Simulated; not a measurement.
## How much do the gradients of Sr2ScSbO6 depend on the method?

Cell: a Materials Project structure (computed, not necessarily an observed phase), taken as it stands.

```cif
data_Sr2ScSbO6
_symmetry_space_group_name_H-M 'P2_1/c'
_symmetry_Int_Tables_number 14
_cell_length_a 5.7720
_cell_length_b 5.7515
_cell_length_c 9.9636
_cell_angle_alpha 90.000
_cell_angle_beta 125.331
_cell_angle_gamma 90.000
loop_
_atom_site_label
_atom_site_type_symbol
_atom_site_symmetry_multiplicity
_atom_site_Wyckoff_symbol
_atom_site_fract_x
_atom_site_fract_y
_atom_site_fract_z
Sr Sr 4 e 0.7538 0.4894 0.2510
Sc Sc 2 b 0.5000 0.5000 0.5000
Sb Sb 2 c 0.0000 0.0000 0.5000
O9 O 4 e 0.2320 0.2272 0.4716
O13 O 4 e 0.8006 0.2374 0.0267
O17 O 4 e 0.7031 0.0050 0.2561
```

One atom of each set is listed.

First run. Level of theory: DFT, PBE, plane waves and PAW, scalar-relativistic, 420 eV cutoff, Γ-centred 5×4×3 k-points, Fermi–Dirac smearing 0.02 eV.

| site | V_zz (10²¹ V/m²) | η |
| --- | --- | --- |
| Sr | -3.05 | 0.34 |
| Sc | 0.26 | 0.99 |
| Sb | 0.45 | 0.73 |
| O9 | 7.59 | 0.07 |
| O13 | 7.53 | 0.08 |
| O17 | 7.65 | 0.10 |

Second run. The same atoms and settings, except that the functional is r2SCAN and the cutoff is 500 eV.

Question: Given the first result, estimate the second.

Answer: 

```tsv
site	V_zz	η	change of V_zz
Sr	-3.17	0.35	-0.12
Sc	0.27	0.97	+0.01
Sb	0.47	0.75	+0.02
O9	7.66	0.08	+0.07
O13	7.60	0.08	+0.07
O17	7.72	0.11	+0.07
```

The largest change of V_zz is on Sr, from -3.05 to -3.17. In per cent, |V_zz| changes by +4 on Sr, +1 on O (all sites that start above 0.5).

Without spin–orbit coupling (the program notes it for Sb and Sr) the gradients can shift by some per cent, and by up to a factor of two, as the program warns. With these PAW files V_zz is typically within 2 to 3 % of all-electron values, but misses above 10 % occur on Sb.
For the second run: At this cell the r2SCAN pressure is -5 GPa, so with r2SCAN the cell would shrink if it were relaxed. The entry's cell may itself be off. The largest force is 0.3 eV/Å, so the atoms aren't at the calculated equilibrium and relaxing them would move these values.

Time and hardware: of two timed runs behind this (inputs of 20 atoms), the shorter needed 72 s of wall time and the longer 2.1 min, on one thread of Intel Xeon Platinum 8488C (Sapphire Rapids). Launch command: `dft run input.yaml --threads 1 --pin off --max-ram 2560MiB --backend cpu --events-out ev --progress --plain --runs-dir out`. The hosts were shared, and the program was a development build.
